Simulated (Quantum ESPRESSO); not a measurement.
# TaS2 (R3m) in Quantum ESPRESSO: single point with PBEsol

Aim: the single point of TaS2 with PBEsol.

Everything below comes from runs of Quantum ESPRESSO 7.5. Logs are shortened: lines on timing, memory, paths and dates and some standing lists are left out, and cuts for length are marked.

## 1. The structure

Symmetry: R3m, No. 160, trigonal system. Conventional cell: a = 3.338 Å, b = 3.338 Å, c = 18.985 Å, α = 90.00°, β = 90.00°, γ = 120.00°. Ta (site symmetry 3m) has 6 S at 2.47 Å as nearest neighbours. S (site symmetry 3m) is surrounded by 3 Ta at 2.47 Å. S (site symmetry 3m) has 3 Ta at 2.47 Å as nearest neighbours.

Measurements of this composition are mostly on another form, of space group No. 194.

## 2. Single point, PBEsol

File scf.in:

```
&CONTROL
  calculation = 'scf'
  prefix = 'pwscf'
  outdir = './tmp'
  pseudo_dir = './pseudo'
/
&SYSTEM
  ibrav = 0
  nat = 3
  ntyp = 2
  ecutwfc = 58
  nbnd = 19
  occupations = 'smearing'
  smearing = 'fd'
  degauss = 0.00367493
  force_symmorphic = .true.
/
&ELECTRONS
  conv_thr = 6d-10
  electron_maxstep = 120
  mixing_beta = 0.5
/
ATOMIC_SPECIES
Ta   180.9479 Ta.upf
S     32.0600 S.upf
CELL_PARAMETERS angstrom
   1.6688130158    0.9634896439    6.3284135830
  -1.6688130158    0.9634896439    6.3284135830
   0.0000000000   -1.9269792878    6.3284135830
ATOMIC_POSITIONS crystal
Ta     0.1667489900    0.1667489900    0.1667489900
S      0.4184459300    0.4184459300    0.4184459300
S      0.5818050800    0.5818050800    0.5818050800
K_POINTS automatic
12 12 12 0 0 0
```

File nscf.in:

```
&CONTROL
  calculation = 'nscf'
  prefix = 'pwscf'
  outdir = './tmp'
  pseudo_dir = './pseudo'
/
&SYSTEM
  ibrav = 0
  nat = 3
  ntyp = 2
  ecutwfc = 58
  nbnd = 33
  occupations = 'smearing'
  smearing = 'fd'
  degauss = 0.00367493
  force_symmorphic = .true.
/
&ELECTRONS
  conv_thr = 1d-08
  diago_full_acc = .true.
  diago_thr_init = 1d-06
/
ATOMIC_SPECIES
Ta   180.9479 Ta.upf
S     32.0600 S.upf
CELL_PARAMETERS angstrom
   1.6688130158    0.9634896439    6.3284135830
  -1.6688130158    0.9634896439    6.3284135830
   0.0000000000   -1.9269792878    6.3284135830
ATOMIC_POSITIONS crystal
Ta     0.1667489900    0.1667489900    0.1667489900
S      0.4184459300    0.4184459300    0.4184459300
S      0.5818050800    0.5818050800    0.5818050800
K_POINTS automatic
12 12 12 0 0 0
```

Potentials or basis: PseudoDojo 0.4.1 SR PBEsol standard.

On the command line:

```
$ OMP_NUM_THREADS=1 pw.x -in scf.in > scf.out
$ OMP_NUM_THREADS=1 pw.x -in nscf.in > nscf.out
```

scf.out:

```text
This program is part of the open-source Quantum ESPRESSO suite
     for quantum simulation of materials; please cite
         "P. Giannozzi et al., J. Phys.:Condens. Matter 21 395502 (2009);
         "P. Giannozzi et al., J. Phys.:Condens. Matter 29 465901 (2017);
         "P. Giannozzi et al., J. Chem. Phys. 152 154105 (2020);
     in publications or presentations arising from this work. More details at

     Message from routine setup:
     using ibrav=0 with symmetry is DISCOURAGED, use correct ibrav instead

     G-vector sticks info
     --------------------
     sticks:   dense  smooth     PW     G-vecs:    dense   smooth      PW
     Sum        1413    1413    461                24555    24555    4557

     Using Slab Decomposition

     bravais-lattice index     =            0
     lattice parameter (alat)  =      12.5011  a.u.
     unit-cell volume          =     412.0002 (a.u.)^3
     number of atoms/cell      =            3
     number of atomic types    =            2
     number of electrons       =        25.00
     number of Kohn-Sham states=           19
     kinetic-energy cutoff     =      58.0000  Ry
     charge density cutoff     =     232.0000  Ry
     scf convergence threshold =      6.0E-10
     mixing beta               =       0.5000
     number of iterations used =            8  plain     mixing
     Exchange-correlation= PBESOL
                           (   1   4  10   8   0   0   0)

     celldm(1)=  12.501087  celldm(2)=   0.000000  celldm(3)=   0.000000
     celldm(4)=   0.000000  celldm(5)=   0.000000  celldm(6)=   0.000000

     crystal axes: (cart. coord. in units of alat)
               a(1) = (   0.252266   0.145646   0.956634 )
               a(2) = (  -0.252266   0.145646   0.956634 )
               a(3) = (   0.000000  -0.291292   0.956634 )

     reciprocal axes: (cart. coord. in units 2 pi/alat)
               b(1) = (  1.982035  1.144328  0.348444 )
               b(2) = ( -1.982035  1.144328  0.348444 )
               b(3) = ( -0.000000 -2.288656  0.348444 )

     PseudoPot. # 1 for Ta read from file:
     Ta.upf
     Pseudo is Norm-conserving + core correction, Zval = 13.0
     Generated using ONCVPSP code by D. R. Hamann
     Using radial grid of 1432 points,  8 beta functions with:
                l(1) =   0
                l(2) =   0
                l(3) =   1
                l(4) =   1
                l(5) =   2
                l(6) =   2
                l(7) =   3
                l(8) =   3

     PseudoPot. # 2 for S  read from file:
     S.upf
     Pseudo is Norm-conserving + core correction, Zval =  6.0
     Generated using ONCVPSP code by D. R. Hamann
     Using radial grid of 1146 points,  6 beta functions with:
                l(1) =   0
                l(2) =   0
                l(3) =   1
                l(4) =   1
                l(5) =   2
                l(6) =   2

     atomic species   valence    mass     pseudopotential
     Ta               13.00   180.94790     Ta( 1.00)
     S                 6.00    32.06000     S ( 1.00)

      6 Sym. Ops. (no inversion) found

   Cartesian axes

     site n.     atom                  positions (alat units)
         1        Ta     tau(   1) = (   0.0000000  -0.0000000   0.4785534  )
         2        S      tau(   2) = (  -0.0000000   0.0000000   1.2008992  )
         3        S      tau(   3) = (  -0.0000000   0.0000000   1.6697240  )

     number of k points=   189  Fermi-Dirac smearing, width (Ry)=  0.0037

     Number of k-points >= 100: set verbosity='high' to print them.

     Dense  grid:    24555 G-vectors     FFT dimensions: (  64,  64,  64)

     Initial potential from superposition of free atoms

     starting charge      24.9991, renormalised to      25.0000
     Starting wfcs are   18 randomized atomic wfcs +    1 random wfcs

     Self-consistent Calculation

     iteration #  1     ecut=    58.00 Ry     beta= 0.50
     Davidson diagonalization with overlap
     ethr =  1.00E-02,  avg # of iterations =  4.6

     Threshold (ethr) on eigenvalues was too large:
     Diagonalizing with lowered threshold

     Davidson diagonalization with overlap
     ethr =  4.71E-04,  avg # of iterations =  2.1

     total energy              =    -174.44715768 Ry
     estimated scf accuracy    <       0.12529169 Ry

     iteration #  2     ecut=    58.00 Ry     beta= 0.50
     Davidson diagonalization with overlap
     ethr =  5.01E-04,  avg # of iterations =  2.1

     total energy              =    -174.45781910 Ry
     estimated scf accuracy    <       0.06515200 Ry

     iteration #  3     ecut=    58.00 Ry     beta= 0.50
     Davidson diagonalization with overlap
     ethr =  2.61E-04,  avg # of iterations =  3.0

     total energy              =    -174.47325109 Ry
     estimated scf accuracy    <       0.02720430 Ry

     iteration #  4     ecut=    58.00 Ry     beta= 0.50
     Davidson diagonalization with overlap
     ethr =  1.09E-04,  avg # of iterations =  1.8

     total energy              =    -174.47664382 Ry
     estimated scf accuracy    <       0.00070085 Ry

     iteration #  5     ecut=    58.00 Ry     beta= 0.50
     Davidson diagonalization with overlap
     c_bands:  1 eigenvalues not converged
     c_bands:  1 eigenvalues not converged
     ethr =  2.80E-06,  avg # of iterations =  8.4

     total energy              =    -174.47672717 Ry
     estimated scf accuracy    <       0.00014140 Ry

     iteration #  6     ecut=    58.00 Ry     beta= 0.50
     Davidson diagonalization with overlap
     ethr =  5.66E-07,  avg # of iterations =  2.0

     total energy              =    -174.47674927 Ry
     estimated scf accuracy    <       0.00000218 Ry

     iteration #  7     ecut=    58.00 Ry     beta= 0.50
     Davidson diagonalization with overlap
     ethr =  8.71E-09,  avg # of iterations =  3.8

     total energy              =    -174.47675022 Ry
     estimated scf accuracy    <       0.00000180 Ry

     iteration #  8     ecut=    58.00 Ry     beta= 0.50
     Davidson diagonalization with overlap
     ethr =  7.20E-09,  avg # of iterations =  1.7

     total energy              =    -174.47675047 Ry
     estimated scf accuracy    <       0.00000006 Ry

     iteration #  9     ecut=    58.00 Ry     beta= 0.50
     Davidson diagonalization with overlap
     ethr =  2.24E-10,  avg # of iterations =  2.7

     total energy              =    -174.47675049 Ry
     estimated scf accuracy    <          8.5E-09 Ry

     iteration # 10     ecut=    58.00 Ry     beta= 0.50
     Davidson diagonalization with overlap
     ethr =  3.41E-11,  avg # of iterations =  2.0

     total energy              =    -174.47675049 Ry
     estimated scf accuracy    <          1.1E-09 Ry

     iteration # 11     ecut=    58.00 Ry     beta= 0.50
     Davidson diagonalization with overlap
     ethr =  4.30E-12,  avg # of iterations =  2.4

     End of self-consistent calculation

     Number of k-points >= 100: set verbosity='high' to print the bands.

     the Fermi energy is     8.6990 ev

!    total energy              =    -174.47675049 Ry
     estimated scf accuracy    <          1.9E-11 Ry
     smearing contrib. (-TS)   =      -0.00140661 Ry
     internal energy E=F+TS    =    -174.47534388 Ry

     The total energy is F=E-TS. E is the sum of the following terms:
     one-electron contribution =     -74.65591454 Ry
     hartree contribution      =      45.75541082 Ry
     xc contribution           =     -41.99638867 Ry
     ewald contribution        =    -103.57845149 Ry

     convergence has been achieved in  11 iterations

=------------------------------------------------------------------------------=
   JOB DONE.
=------------------------------------------------------------------------------=
```

Wall time 7.3 min (1 thread of AMD EPYC 9R45 (Zen 5), shared host); peak memory 0.26 GiB.

What came out:

```
Band gap on the k mesh, mean-field level : none (metal or under the smearing width)
```

Levels at points of the mesh, in eV from the Fermi level:
```
              k point  band 8  band 9  band 10  band 11  band 12  band 13  band 14  band 15  band 16  band 17
   (0.00, 0.00, 0.00)   -2.47   -2.47    -1.35    -1.35    -0.47     0.73     3.21     3.21     3.45     3.45
  (0.00, 0.00, -0.50)   -4.37   -3.92    -2.97    -1.28    -1.21    -0.30     3.61     3.92     4.50     5.11
 (0.00, -0.50, -0.50)   -4.49   -3.65    -2.89    -1.74    -1.35    -0.24     3.58     3.96     4.20     5.48
(-0.50, -0.50, -0.50)   -2.49   -2.49    -2.31    -1.31    -1.31     1.57     3.27     3.27     3.35     3.35
```

The run has no spin-orbit coupling, so splittings on Ta are missing.
